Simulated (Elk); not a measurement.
# ZnO (P6_3mc), band masses on short lines: input and output

Level of theory: LDA, all-electron APW+lo in Elk 11.2.3 with local patches, scalar-relativistic.

The folder already holds the converged ground state and the states on this k mesh.

The species files are Elk's own with the sphere radii set to O 1.46, Zn 1.95 bohr. The input shows the first of 4 lines; each takes a call.

Command:

```sh
OMP_NUM_THREADS=2 elk
```

Input file:

```
tasks
  20

xctype
  3

rgkmax
  7.5

gmaxvr
  14.0

lmaxapw
  9

lmaxo
  7

lmaxi
  2

nrmtscf
  1.5

lradstp
  4

nempty
  8

epspot
  1e-06

epsengy
  0.0001

maxscl
  150

swidth
  0.001

lorbcnd
  .true.

nxlo
  3

sppath
  './'

avec
  6.14030221454 0.00000000000 0.00000000000
  -3.07015110728 5.31765770470 0.00000000000
  0.00000000000 0.00000000000 9.83736429450

atoms
  2
  'Zn.in'
  2
  0.333333333333 0.666666666667 0.500000000000   0.000 0.000 0.000
  0.666666666667 0.333333333333 0.000000000000   0.000 0.000 0.000
  'O.in'
  2
  0.666666666667 0.333333333333 0.379010000000   0.000 0.000 0.000
  0.333333333333 0.666666666667 0.879010000000   0.000 0.000 0.000

ngridk
  10 10 6

plot1d
  2 9
  -0.0206857372 0.0103428686 0.0000000000
  0.0206857372 -0.0103428686 0.0000000000
```

Output (shortened where marked):

```
| Elk code version 11.2.3 started |

| Current task : 20 |

Info(findsymcrys): atomic basis shift (lattice) :
  0.6666666667      0.3333333333      0.5000000000
See GEOMETRY.OUT for new atomic positions

Info(bandstr):
 Band structure plot written to BAND.OUT

 Fermi energy is at zero in plot

 Vertex location lines written to BANDLINES.OUT

| Elk code stopped |
```

The tasks finished; they iterate nothing.

### Masses along directions

Band masses of an insulating crystal from even polynomial fits to Kohn-Sham levels on short lines through the extrema on the k mesh (which needn't be the exact edges), negative for holes, branches counted from there; Cartesian axes as in the input.

```
Band gap : 0.739 eV
```

```csv
side,k a (r.l.u.),k b (r.l.u.),k c (r.l.u.),direction,number,level from edge (eV),band mass (mₑ)
valence,0,0,0,x,2,0,-0.148
valence,0,0,0,x,1,0,-2.66
conduction,0,0,0,x,1,0,0.135
valence,0,0,0,z,3,-0.071,-0.149
valence,0,0,0,z,2,0,-2.84
valence,0,0,0,z,1,0,-2.84
conduction,0,0,0,z,1,0,0.137
valence,0,0,0,x+y,2,0,-0.148
valence,0,0,0,x+y,1,0,-2.66
conduction,0,0,0,x+y,1,0,0.135
valence,0,0,0,x+y+z,3,-0.071,-0.399
valence,0,0,0,x+y+z,2,0,-0.218
valence,0,0,0,x+y+z,1,0,-2.72
conduction,0,0,0,x+y+z,1,0,0.136
```

Known limits: semilocal gaps are low, and what follows the gap (onsets, screening, light masses) shifts with it; without spin-orbit coupling, bands that meet at the valence top are not the light and heavy holes of experiment; this read-out of Elk was held against a second program or published values on a few crystals only.

Cost: 8 s on 2 threads of Intel(R) Xeon(R) 6975P-C (Granite Rapids), with other jobs on the host, peak memory 0.1 GiB.
